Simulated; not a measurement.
# Nb2C: energies, forces and stress near the listed structure, part 2 of 2

How do energy, forces, pressure and gap of Nb2C change under moves of single atoms, random distortions, further strains and shifts, swapped elements, distortions that keep the symmetry, other functionals? Each case is one self-consistent run.

DFT PBE, scalar-relativistic, plane waves, PAW.

### 6 A distortion of lower symmetry

The change: strain xx, yy, zz, yz, xz, xy = -2.5, -1.3, -2.4, +0.2, -1.0, +0.1 %; atoms moved by 0.03 Å root mean square, at most 0.04 Å.

input.yaml

```yaml
crystal:
  lattice:
    - [3.0694439165, 0.0023297965, -0.0314837364]
    - [-1.5327042953, 2.6906974019, 0.0198317256]
    - [-0.049956079, 0.0074934119, 4.8776116414]
  atoms:
    - { symbol: Nb, position: [0.6546461426, 0.3302745469, 0.7466903703] }
    - { symbol: Nb, position: [0.3324256844, 0.6630980825, 0.2513138766] }
    - { symbol: C, position: [0.0129281731, 0.0066273705, 0.0019937514] }
basis:
  ecutwfc: 420
kpoints:
  mp_grid: { grid: [14, 14, 8] }
hamiltonian:
  xc: pbe
scf:
  occupations: { method: gaussian, width: 0.1 }
output:
  forces: true
  stress: true
  eigenvalues: true
```

The program printed:

```text
Warning: RAYON_NUM_THREADS=1 ignored (pool sized by the plan → 1); use --threads N
Engine: dft, x86_64-unknown-linux-gnu
Pseudopotentials: kind: paw
Pseudopotential: Nb, paw, valence charge 13, recommended cutoff 420 eV (normal), Nb.paw
Pseudopotential: C, paw, valence charge 4, recommended cutoff 420 eV (normal), C.paw
Functional definition: PBE
  parameter kappa = 0.804
  parameter beta = 0.06672455060314922
  exchange = pbe_x(kappa = kappa, mu = beta*pi^2/3)
  correlation = pbe_c(beta = beta)
Crystal: 3 atoms, lattice volume = 40.297 Å³
Basis set: ecut = 420 eV, 771 PW (Γ), exchange–correlation on 48×48×72 points (8 copies of the dense FFT grid, shifted against one another)
Bands: 19, of which v1, the nominal top of the filled ones, is band 15 counted from 1 (14 counted from 0)
Symmetry: 1 space group operations
Space group: P1 (ITA 1), of the structure as read, at distance tolerance 3.4e-5 Å
k-points: 788 of 1568 (time reversal used)
Non-local potential: Nb, projectors of the file, l = 0: 3, l = 1: 2, l = 2: 2, l = 3: 1
Non-local potential: C, projectors of the file, l = 0: 2, l = 1: 2, l = 2: 1
PAW form: soft (Blöchl's): semilocal exchange-correlation on the pseudo side does not see the compensation charge
PAW one-centre angular grid: Nb, 590 points (default); XC on 64 Gauss nodes
PAW one-centre angular grid: C, 110 points (default); XC on 64 Gauss nodes
Initial density: superposition of atomic densities (neutral atoms: chi_scale 0, normalization atom), corrected by the library's trained network
Initial wavefunctions: pseudopotential atomic-orbital guess
Functional: x = pbe(κ = 0.804, μ = 0.2195149727645171), c = pbe(β = 0.06672455060314922)
SCF iter   1: F=—  HF=-9356.903421 eV  |F-HF|=—  |Δ(HF+E_count)|=         —  Δρ=7.21e-3  dr2=1.96e-2  ethr=1.77e-3  ⟨swp⟩=5.2  Hψ=66265  notcnv=0
preconditioner: auto → Kerker (q_TF=auto, 2.597 Å⁻¹)  [metal: Δε(μ)=0.003 eV  Ē_g=6.457 eV  σ=0.100 eV  W_gap=0.01  n_scr=10 (ndim 8)  ℏωp=21.9 eV  f_vac=0.000  D(μ)=1.30/eV (n_scr^D=8)]
SCF iter   2: F=—  HF=-9356.899515 eV  |F-HF|=—  |Δ(HF+E_count)|=   3.91e-3  Δρ=3.92e-3  dr2=6.06e-3  ethr=6.53e-5  ⟨swp⟩=1.1  Hψ=21520  notcnv=0
SCF iter   3: F=—  HF=-9356.898218 eV  |F-HF|=—  |Δ(HF+E_count)|=   1.30e-3  Δρ=6.18e-4  dr2=2.41e-4  ethr=2.02e-5  ⟨swp⟩=2.5  Hψ=19909  notcnv=0
SCF iter   4: F=—  HF=-9356.898168 eV  |F-HF|=—  |Δ(HF+E_count)|=   5.00e-5  Δρ=1.01e-4  dr2=2.98e-6  ethr=8.05e-7  ⟨swp⟩=2.1  Hψ=19365  notcnv=0
SCF iter   5: F=—  HF=-9356.898167 eV  |F-HF|=—  |Δ(HF+E_count)|=   1.34e-6  Δρ=2.18e-5  dr2=2.15e-7  ethr=9.94e-9  ⟨swp⟩=2.2  Hψ=21678  notcnv=0
SCF iter   6: F=-9356.898167 eV  HF=-9356.898167 eV  |F-HF|=3.06e-10  |Δ(HF+E_count)|=   2.64e-8  Δρ=3.92e-6  dr2=4.82e-9  ethr=3.33e-10  ⟨swp⟩=5.0  Hψ=58325  notcnv=0
SCF 1 converged in 6 iterations: F = -9356.898167 eV  dr2 = 4.82e-9
SCF converged after 6 iterations
Free energy (F): -9356.898167 eV
Harris-Foulkes:  -9356.898167 eV  (|F-HF|=3.06e-10)
Internal energy: -9356.891098 eV  (E = F + TS)
E sigma→0 (E₀):  -9356.894632 eV
Entropy (-TS):   -0.007069 eV (-2.356 meV/atom)
Fermi energy:    18.034451 eV
--- Per-component energies (eV) ---
  E_band       = -104.386434
  E_kinetic    = 882.961790
  E_local      = -1446.055730  (includes V_loc(G=0)·N_el)
  E_nonlocal   = 262.709285
  E_hartree    = 452.847793
  E_xc         = -402.269947
  E_vxc        = -489.636647  (∫ρ·V_xc dr)
  E_paw        = -6244.659633  (= ΣΔE_a)
  E_vpaw       = -220.059952  (= ΣTr[D̂ρ^β])
  E_aug_tail   = 0.000018  (compensation charges beyond the density's cutoff)
  E_ewald      = -2862.424673
  E_smearing   = -0.007069  (= −TS)
  E_closure    = -0.000000  (closes the sum)
  Σ components = -9356.898167   (vs F -9356.898167, Δ=0.00e0)
--- Forces (eV/Å), atoms counted from 1 ---
  atom   1  Nb     0.33352845     0.22326050    -0.02215050
  atom   2  Nb     0.46347715     0.21617099     0.26642532
  atom   3  C     -0.79700278    -0.43942930    -0.24427295
  max |Σ_I F_I| component: 2.82e-6 eV/Å
--- Stress (GPa, compression-positive) ---
       14.985515      -1.587312       1.439912
       -1.587312      11.083026      -1.392844
        1.439912      -1.392844      15.189174
  P = ⅓ Tr σ = 13.7526 GPa (137.526 kbar)
--- Band table (eV; the first three rows and the last of 788) ---
  k-point 0: bands = ["-36.7741", "-36.5957", "-13.4285", "-12.5195", "-12.5018", "-12.3838", "-12.3569", "-12.2758", "6.2407", "12.0796", "14.4637", "14.5874", "16.2161", "17.9341", "18.2575", "18.4672", "18.7702", "18.9225", "20.0265"]
  k-point 1: bands = ["-36.7674", "-36.6026", "-13.3880", "-12.5144", "-12.4968", "-12.3888", "-12.3635", "-12.3212", "6.2953", "12.0355", "14.4227", "14.5439", "16.2250", "17.7886", "18.1330", "18.3258", "18.9297", "19.0384", "20.2598"]
  k-point 2: bands = ["-36.7484", "-36.6221", "-13.2717", "-12.5001", "-12.4849", "-12.4535", "-12.4028", "-12.3750", "6.4319", "11.9182", "14.3312", "14.4479", "16.2689", "17.4763", "17.8538", "18.0432", "19.4054", "19.4823", "20.6989"]
  k-point 787: bands = ["-36.5999", "-36.5824", "-13.3725", "-13.3340", "-12.6465", "-12.6116", "-12.5932", "-12.5086", "7.1738", "12.1127", "13.7076", "14.6028", "15.7395", "17.5800", "17.6177", "19.2349", "19.6473", "21.7065", "22.0683"]
```

It took 21 s on 1 thread of an x86-64 CPU, shared host; peak memory 0.84 GiB.

### 7 A change within the space group

The change: strain xx, yy, zz, yz, xz, xy = -1.4, -1.4, -2.9, +0.0, +0.0, +0.0 %; atoms moved by 0.15 Å root mean square, at most 0.18 Å.

input.yaml

```yaml
crystal:
  lattice:
    - [3.1054298272, 0.0, 0.0]
    - [-1.5527149136, 2.68938112, 0.0]
    - [0.0, 0.0, 4.8525336897]
  atoms:
    - { symbol: Nb, position: [0.6666666667, 0.3333333333, 0.7118734403] }
    - { symbol: Nb, position: [0.3333333333, 0.6666666667, 0.2881265597] }
    - { symbol: C, position: [0.0, 0.0, 0.0] }
basis:
  ecutwfc: 420
kpoints:
  mp_grid: { grid: [15, 15, 8] }
hamiltonian:
  xc: pbe
scf:
  occupations: { method: gaussian, width: 0.1 }
output:
  forces: true
  stress: true
  eigenvalues: true
  populations: true
```

The program printed:

```text
Warning: RAYON_NUM_THREADS=1 ignored (pool sized by the plan → 1); use --threads N
Engine: dft, x86_64-unknown-linux-gnu
Pseudopotentials: kind: paw
Pseudopotential: Nb, paw, valence charge 13, recommended cutoff 420 eV (normal), Nb.paw
Pseudopotential: C, paw, valence charge 4, recommended cutoff 420 eV (normal), C.paw
Functional definition: PBE
  parameter kappa = 0.804
  parameter beta = 0.06672455060314922
  exchange = pbe_x(kappa = kappa, mu = beta*pi^2/3)
  correlation = pbe_c(beta = beta)
Crystal: 3 atoms, lattice volume = 40.527 Å³
Basis set: ecut = 420 eV, 773 PW (Γ), exchange–correlation on 48×48×72 points (8 copies of the dense FFT grid, shifted against one another)
Bands: 19, of which v1, the nominal top of the filled ones, is band 15 counted from 1 (14 counted from 0)
Symmetry: 12 space group operations
Space group: P-3m1 (ITA 164), of the structure as read, at distance tolerance 3.4e-5 Å
k-points: 192 of 1800
Non-local potential: Nb, projectors of the file, l = 0: 3, l = 1: 2, l = 2: 2, l = 3: 1
Non-local potential: C, projectors of the file, l = 0: 2, l = 1: 2, l = 2: 1
PAW form: soft (Blöchl's): semilocal exchange-correlation on the pseudo side does not see the compensation charge
PAW one-centre angular grid: Nb, 590 points (default); XC on 64 Gauss nodes
PAW one-centre angular grid: C, 110 points (default); XC on 64 Gauss nodes
Initial density: superposition of atomic densities (neutral atoms: chi_scale 0, normalization atom), corrected by the library's trained network
Initial wavefunctions: pseudopotential atomic-orbital guess
Functional: x = pbe(κ = 0.804, μ = 0.2195149727645171), c = pbe(β = 0.06672455060314922)
SCF iter   1: F=—  HF=-9356.138995 eV  |F-HF|=—  |Δ(HF+E_count)|=         —  Δρ=4.93e-3  dr2=1.15e-2  ethr=1.77e-3  ⟨swp⟩=5.2  Hψ=15973  notcnv=0
preconditioner: auto → Kerker (q_TF=auto, 2.595 Å⁻¹)  [metal: Δε(μ)=0.012 eV  Ē_g=6.146 eV  σ=0.100 eV  W_gap=0.07  n_scr=10 (ndim 8)  ℏωp=21.8 eV  f_vac=0.000  D(μ)=1.52/eV (n_scr^D=10)]
SCF iter   2: F=—  HF=-9356.137904 eV  |F-HF|=—  |Δ(HF+E_count)|=   1.09e-3  Δρ=3.01e-3  dr2=4.59e-3  ethr=3.82e-5  ⟨swp⟩=1.2  Hψ=5300  notcnv=0
SCF iter   3: F=—  HF=-9356.137219 eV  |F-HF|=—  |Δ(HF+E_count)|=   6.85e-4  Δρ=3.77e-4  dr2=1.26e-4  ethr=1.53e-5  ⟨swp⟩=2.0  Hψ=4866  notcnv=0
SCF iter   4: F=—  HF=-9356.137193 eV  |F-HF|=—  |Δ(HF+E_count)|=   2.62e-5  Δρ=1.95e-4  dr2=1.05e-5  ethr=4.20e-7  ⟨swp⟩=2.0  Hψ=4823  notcnv=0
SCF iter   5: F=—  HF=-9356.137194 eV  |F-HF|=—  |Δ(HF+E_count)|=   4.76e-7  Δρ=4.76e-5  dr2=1.23e-6  ethr=3.52e-8  ⟨swp⟩=2.0  Hψ=4993  notcnv=0
SCF iter   6: F=-9356.137194 eV  HF=-9356.137194 eV  |F-HF|=7.41e-9  |Δ(HF+E_count)|=   7.61e-8  Δρ=1.19e-5  dr2=4.90e-8  ethr=3.33e-10  ⟨swp⟩=3.0  Hψ=14059  notcnv=0
SCF 1 converged in 6 iterations: F = -9356.137194 eV  dr2 = 4.90e-8
SCF converged after 6 iterations
Free energy (F): -9356.137194 eV
Harris-Foulkes:  -9356.137194 eV  (|F-HF|=7.41e-9)
Internal energy: -9356.129659 eV  (E = F + TS)
E sigma→0 (E₀):  -9356.133426 eV
Entropy (-TS):   -0.007534 eV (-2.511 meV/atom)
Fermi energy:    18.093561 eV
--- Per-component energies (eV) ---
  E_band       = -102.994684
  E_kinetic    = 879.439810
  E_local      = -1410.808916  (includes V_loc(G=0)·N_el)
  E_nonlocal   = 263.659884
  E_hartree    = 436.450225
  E_xc         = -400.985147
  E_vxc        = -487.960232  (∫ρ·V_xc dr)
  E_paw        = -6244.741976  (= ΣΔE_a)
  E_vpaw       = -220.223110  (= ΣTr[D̂ρ^β])
  E_aug_tail   = 0.000024  (compensation charges beyond the density's cutoff)
  E_ewald      = -2879.143563
  E_smearing   = -0.007534  (= −TS)
  E_closure    = 0.000000  (closes the sum)
  Σ components = -9356.137194   (vs F -9356.137194, Δ=0.00e0)
--- Forces (eV/Å), atoms counted from 1 ---
  atom   1  Nb    -0.00000000     0.00000000     4.36281349
  atom   2  Nb     0.00000000     0.00000000    -4.36281349
  atom   3  C      0.00000000     0.00000000     0.00000000
  max |Σ_I F_I| component: 2.63e-31 eV/Å
--- Stress (GPa, compression-positive) ---
        7.016549      -0.000000       0.000000
        0.000000       7.016549       0.000000
        0.000000       0.000000       5.899146
  P = ⅓ Tr σ = 6.6441 GPa (66.441 kbar)
--- Band table (eV; the first three rows and the last of 192) ---
  k-point 0: bands = ["-36.8627", "-36.5656", "-13.5668", "-12.6115", "-12.6115", "-12.3358", "-12.3358", "-12.2368", "6.3503", "12.4792", "15.6732", "15.6732", "15.8523", "17.6290", "17.6290", "18.8227", "19.0696", "19.0696", "19.2978"]
  k-point 1: bands = ["-36.8589", "-36.5696", "-13.5346", "-12.6089", "-12.6089", "-12.3385", "-12.3385", "-12.2751", "6.4166", "12.4119", "15.5532", "15.5532", "15.6962", "17.6918", "17.6918", "18.6271", "18.9647", "18.9647", "19.8117"]
  k-point 2: bands = ["-36.8493", "-36.5798", "-13.4475", "-12.6024", "-12.6024", "-12.3767", "-12.3451", "-12.3451", "6.5854", "12.2232", "15.3266", "15.3266", "15.4047", "17.5984", "17.5984", "18.5210", "19.3678", "19.3678", "20.5143"]
  k-point 191: bands = ["-36.6195", "-36.6195", "-13.3285", "-13.3285", "-13.1722", "-12.7642", "-12.3825", "-12.3825", "7.9467", "13.2522", "13.2522", "14.2172", "15.5379", "16.9081", "16.9081", "20.1270", "21.0771", "21.0771", "21.6760"]
--- Löwdin populations: 3 sites ---
  site symbol       q [e]
     0     Nb     12.6597
     1     Nb     12.6597
     2      C      4.5596
  spilling = 0.004035 (of n_electrons = 30.000000)
```

Wall time 4.2 s (1 thread of an x86-64 CPU, shared host); peak memory 0.42 GiB.

Per atom:

```csv
atom,Löwdin electrons
Nb1,12.66
Nb2,12.66
C3,4.56
```

### 8 One atom moved

The change: atom 2 (Nb) moved by 0.15 Å.

input.yaml

```yaml
crystal:
  lattice:
    - [3.1483736437, 0.0, 0.0]
    - [-1.5741868219, 2.7265715561, 0.0]
    - [0.0, 0.0, 4.9956079]
  atoms:
    - { symbol: Nb, position: [0.6666666667, 0.3333333333, 0.74864809] }
    - { symbol: Nb, position: [0.3809769795, 0.6666666667, 0.25135191] }
    - { symbol: C, position: [0.0, 0.0, 0.0] }
basis:
  ecutwfc: 420
kpoints:
  mp_grid: { grid: [15, 15, 8] }
hamiltonian:
  xc: pbe
scf:
  occupations: { method: gaussian, width: 0.1 }
output:
  forces: true
  stress: true
  eigenvalues: true
  populations: true
```

The program printed:

```text
Warning: RAYON_NUM_THREADS=1 ignored (pool sized by the plan → 1); use --threads N
Engine: dft, x86_64-unknown-linux-gnu
Pseudopotentials: kind: paw
Pseudopotential: Nb, paw, valence charge 13, recommended cutoff 420 eV (normal), Nb.paw
Pseudopotential: C, paw, valence charge 4, recommended cutoff 420 eV (normal), C.paw
Functional definition: PBE
  parameter kappa = 0.804
  parameter beta = 0.06672455060314922
  exchange = pbe_x(kappa = kappa, mu = beta*pi^2/3)
  correlation = pbe_c(beta = beta)
Crystal: 3 atoms, lattice volume = 42.884 Å³
Basis set: ecut = 420 eV, 833 PW (Γ), exchange–correlation on 48×48×72 points (8 copies of the dense FFT grid, shifted against one another)
Bands: 19, of which v1, the nominal top of the filled ones, is band 15 counted from 1 (14 counted from 0)
Symmetry: 1 space group operations
Space group: P1 (ITA 1), of the structure as read, at distance tolerance 3.5e-5 Å
k-points: 901 of 1800 (time reversal used)
Non-local potential: Nb, projectors of the file, l = 0: 3, l = 1: 2, l = 2: 2, l = 3: 1
Non-local potential: C, projectors of the file, l = 0: 2, l = 1: 2, l = 2: 1
PAW form: soft (Blöchl's): semilocal exchange-correlation on the pseudo side does not see the compensation charge
PAW one-centre angular grid: Nb, 590 points (default); XC on 64 Gauss nodes
PAW one-centre angular grid: C, 110 points (default); XC on 64 Gauss nodes
Initial density: superposition of atomic densities (neutral atoms: chi_scale 0, normalization atom), corrected by the library's trained network
Initial wavefunctions: pseudopotential atomic-orbital guess
Functional: x = pbe(κ = 0.804, μ = 0.2195149727645171), c = pbe(β = 0.06672455060314922)
SCF iter   1: F=—  HF=-9356.933674 eV  |F-HF|=—  |Δ(HF+E_count)|=         —  Δρ=6.51e-3  dr2=1.78e-2  ethr=1.77e-3  ⟨swp⟩=5.3  Hψ=74740  notcnv=0
preconditioner: auto → Kerker (q_TF=auto, 2.571 Å⁻¹)  [metal: Δε(μ)=0.012 eV  Ē_g=6.137 eV  σ=0.100 eV  W_gap=0.07  n_scr=10 (ndim 8)  ℏωp=21.2 eV  f_vac=0.000  D(μ)=1.07/eV (n_scr^D=2)]
SCF iter   2: F=—  HF=-9356.930465 eV  |F-HF|=—  |Δ(HF+E_count)|=   3.21e-3  Δρ=3.49e-3  dr2=5.46e-3  ethr=5.95e-5  ⟨swp⟩=1.2  Hψ=24946  notcnv=0
SCF iter   3: F=—  HF=-9356.929411 eV  |F-HF|=—  |Δ(HF+E_count)|=   1.05e-3  Δρ=6.16e-4  dr2=2.83e-4  ethr=1.82e-5  ⟨swp⟩=2.3  Hψ=21440  notcnv=0
SCF iter   4: F=—  HF=-9356.929349 eV  |F-HF|=—  |Δ(HF+E_count)|=   6.17e-5  Δρ=1.17e-4  dr2=4.51e-6  ethr=9.44e-7  ⟨swp⟩=2.0  Hψ=22263  notcnv=0
SCF iter   5: F=—  HF=-9356.929346 eV  |F-HF|=—  |Δ(HF+E_count)|=   2.68e-6  Δρ=2.83e-5  dr2=5.44e-7  ethr=1.50e-8  ⟨swp⟩=2.0  Hψ=22821  notcnv=0
SCF iter   6: F=-9356.929346 eV  HF=-9356.929346 eV  |F-HF|=1.04e-8  |Δ(HF+E_count)|=   8.04e-8  Δρ=6.36e-6  dr2=2.07e-8  ethr=3.33e-10  ⟨swp⟩=5.1  Hψ=68605  notcnv=0
SCF 1 converged in 6 iterations: F = -9356.929346 eV  dr2 = 2.07e-8
SCF converged after 6 iterations
Free energy (F): -9356.929346 eV
Harris-Foulkes:  -9356.929346 eV  (|F-HF|=1.04e-8)
Internal energy: -9356.923679 eV  (E = F + TS)
E sigma→0 (E₀):  -9356.926512 eV
Entropy (-TS):   -0.005668 eV (-1.889 meV/atom)
Fermi energy:    16.797315 eV
--- Per-component energies (eV) ---
  E_band       = -141.727150
  E_kinetic    = 875.497046
  E_local      = -1525.838252  (includes V_loc(G=0)·N_el)
  E_nonlocal   = 262.208575
  E_hartree    = 476.040291
  E_xc         = -399.807962
  E_vxc        = -486.343294  (∫ρ·V_xc dr)
  E_paw        = -6244.174760  (= ΣΔE_a)
  E_vpaw       = -219.330677  (= ΣTr[D̂ρ^β])
  E_aug_tail   = 0.000020  (compensation charges beyond the density's cutoff)
  E_ewald      = -2800.848637
  E_smearing   = -0.005668  (= −TS)
  E_closure    = 0.000000  (closes the sum)
  Σ components = -9356.929346   (vs F -9356.929346, Δ=0.00e0)
--- Forces (eV/Å), atoms counted from 1 ---
  atom   1  Nb     0.03764331    -0.08402338     0.22651094
  atom   2  Nb    -1.14963537    -0.04086403    -0.09787347
  atom   3  C      1.11197814     0.12488734    -0.12863725
  max |Σ_I F_I| component: 1.39e-5 eV/Å
--- Stress (GPa, compression-positive) ---
       -1.439859      -0.247850      -4.843830
       -0.247849      -2.260241      -1.005427
       -4.843831      -1.005427      -1.381516
  P = ⅓ Tr σ = -1.6939 GPa (-16.939 kbar)
--- Band table (eV; the first three rows and the last of 901) ---
  k-point 0: bands = ["-38.1421", "-38.0060", "-14.6584", "-13.9374", "-13.9004", "-13.8350", "-13.7792", "-13.7219", "5.1755", "11.1281", "13.4423", "13.5363", "14.8265", "16.5137", "17.0818", "17.2752", "17.3364", "17.8727", "18.3766"]
  k-point 1: bands = ["-38.1370", "-38.0112", "-14.6254", "-13.9321", "-13.8984", "-13.8372", "-13.7853", "-13.7582", "5.2210", "11.0726", "13.3962", "13.5131", "14.8654", "16.4144", "16.9579", "17.1609", "17.4484", "17.9676", "18.5999"]
  k-point 2: bands = ["-38.1226", "-38.0260", "-14.5309", "-13.9217", "-13.8952", "-13.8551", "-13.8432", "-13.8012", "5.3344", "10.9306", "13.2947", "13.4631", "14.9832", "16.1720", "16.7062", "16.8676", "17.8689", "18.3437", "18.9989"]
  k-point 900: bands = ["-38.0388", "-37.9718", "-14.5717", "-14.3692", "-14.2818", "-14.1128", "-13.9097", "-13.8511", "6.1235", "11.4306", "12.9946", "13.3094", "13.9489", "15.2784", "16.7065", "18.2664", "19.5838", "20.2869", "20.4999"]
--- Löwdin populations: 3 sites ---
  site symbol       q [e]
     0     Nb     12.6248
     1     Nb     12.6248
     2      C      4.6070
  spilling = 0.004781 (of n_electrons = 30.000000)
```

Run time: 32 s. Hardware: 1 thread of an x86-64 CPU, shared host; peak memory 0.94 GiB.

Site by site:

```csv
atom,Löwdin electrons
Nb1,12.62
Nb2,12.62
C3,4.61
```

Sizes of the forces (eV/Å): Nb1 0.24, Nb2 1.15, C3 1.13.

### 9 Results

What follows sums up all 2 parts.

```
step                                                case  energy (meV/atom)  pressure (GPa)  largest force (eV/Å)  gap on the mesh (eV)
                                listed cell, run earlier                  0            -2.6                  0.30                  0.00
   2                 functional and cell changed: PBEsol                n/a           -28.5                  1.26                  0.00
   4  substitution of an element, cell strained: Nb → Mo                n/a           -18.6                  0.73                  0.00
   5                  a random distortion, cell strained            +147.6*            28.9                  2.08                  0.00
   6                      a distortion of lower symmetry             +38.6*            13.8                  0.94                  0.00
   7                     a change within the space group             +292.4             6.6                  4.36                  0.00
   8                                      one atom moved              +28.0            -1.7                  1.15                  0.00
```

Energies are counted from the listed cell, with the smearing taken to zero; a star marks another k mesh, which can shift energies by itself, so starred rows don't rank against the others. Other atoms or functionals have another zero of energy (n/a). A gap of 0.00 means none on the mesh at this level.

What this shows: The listed cell carries -2.6 GPa and forces up to 0.30 eV/Å at this level, so it is not this functional's equilibrium. The comparable points lie above the listed cell. The costliest is step 7, at 292 meV/atom. Among the distorted cells of the listed formula and level the largest force, 4.36 eV/Å, comes in step 7, shared by 2 atoms. The distorted cells of the listed formula and level show no gap on the mesh.
